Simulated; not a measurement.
## Two states of CoCl2

```xyz
6
Lattice="0.0000 2.0394 11.5820 3.5324 0.0000 0.0000 0.0000 -2.0394 5.7910" Properties=species:S:1:pos:R:3 pbc="T T T"
Co    0.0000    0.0000    0.0000
Co    1.7662    1.0197    5.7910
Cl    0.0000    0.0000    4.3432
Cl    1.7662    1.0197   10.1342
Cl    1.7662   -1.0197    7.2387
Cl    0.0000    0.0000   13.0297
```

Single point with PBE, with U_eff = 2.46 eV on Co d (all-electron-ortho-atomic projectors). Cutoff 420 eV, PAW datasets, 3×5×6 Γ-centred k mesh, tetrahedron filling.

State A: Co1 up, Co2 down (collinear spin). State B: Co1 up, Co2 up (collinear spin).

Question: Compare the two self-consistent states.

Answer: State B is lower by 2.4 meV an atom at zero smearing.

| state | free energy (meV/atom) | largest moment in a small sphere (μB) | net moment (μB/cell) | gap on mesh (eV) | pressure (GPa) | largest force (eV/Å) |
| --- | --- | --- | --- | --- | --- | --- |
| A | 2.4 | 2.62 | 0.00 | 2.03 | -1.0 | 0.83 |
| B | 0.0 | 2.62 | 6.00 | 2.04 | -1.0 | 0.83 |

Origin: a database entry at a rescaled volume. Caveats: empty levels are not fully converged; an odd or shifted mesh can miss the band edges, so this level's true gap may be smaller; gaps of Fe, Co and Ni magnets come out low on these datasets; forces and stress under tetrahedra may miss the slope of the energy.

Of two timed runs behind this (inputs of 6 atoms), the shorter took 75 s of wall time and the longer 86 s, on one thread (processor not recorded). The program was a development build.
